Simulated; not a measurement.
**Structures of WO3: which is lowest?**

Plane-wave DFT with scalar-relativistic PAW potentials, cutoff 420 eV, Γ-centred meshes chosen by cell and gap, Gaussian smearing with energies taken to zero width. Every cell was relaxed (cell and atoms) in a run of its own, within the symmetry of its start. U_eff on d shells: W 6.2 eV. Functional: PBE+U.

Relaxed structures (starts from databases or built by putting these elements on another compound's sites):
A. Pm-3m, 4 atoms in the computed cell, a = 3.827 Å; sites (symmetry × multiplicity) W m-3m × 1, O 4/mm.m × 3; start: database
B. P4/nmm, 8 atoms in the computed cell, a = 5.354 Å, c = 3.987 Å; sites (symmetry × multiplicity) W 4mm × 2, O ..2/m × 4 + 4mm × 2; start: database
C. Cmcm, 8 atoms in the computed cell, a = 5.501 Å, b = 5.528 Å, c = 7.529 Å; sites (symmetry × multiplicity) W m2m × 4, O ..m × 8 + 2/m.. × 4; start: database
D. P6/mmm, 12 atoms in the computed cell, a = 7.443 Å, c = 3.827 Å; sites (symmetry × multiplicity) W mmm × 3, O mm2 × 6 + mmm × 3; start: database

Question: Rank them by energy. Could pressure change the order?

Answer:
```csv
structure,group,E − E(lowest) (meV/atom),V (Å³/atom),gap on mesh (eV)
C,Cmcm,0.0,14.31,1.80
B,P4/nmm,1.8,14.29,1.15
A,Pm-3m,24.2,14.01,1.06
D,P6/mmm,27.5,15.30,1.11
```

C and B are level within the 2 meV/atom that separate runs leave open. The two lowest differ in volume by under 3 %, too little for a first-order estimate of what pressure does to that pair (other pairs aren't weighed here). Other structures may lie lower than all of these, and vibrations aren't counted.

Spin-orbit coupling is left out, which matters for the bands of heavy elements.

Timing: 4 timed runs behind this (PBE+U cell relaxation; inputs of 4 to 12 atoms) needed 21 to 75 s of wall time each, on 1 to 2 threads of various Arm Neoverse and Intel Xeon processors. Launch command of the longest: `dft run input.yaml --threads 2 --pin off --max-ram 5120MiB --backend cpu --events-out ev --progress --plain --runs-dir out`. The hosts were shared with other jobs. The program was a development build.
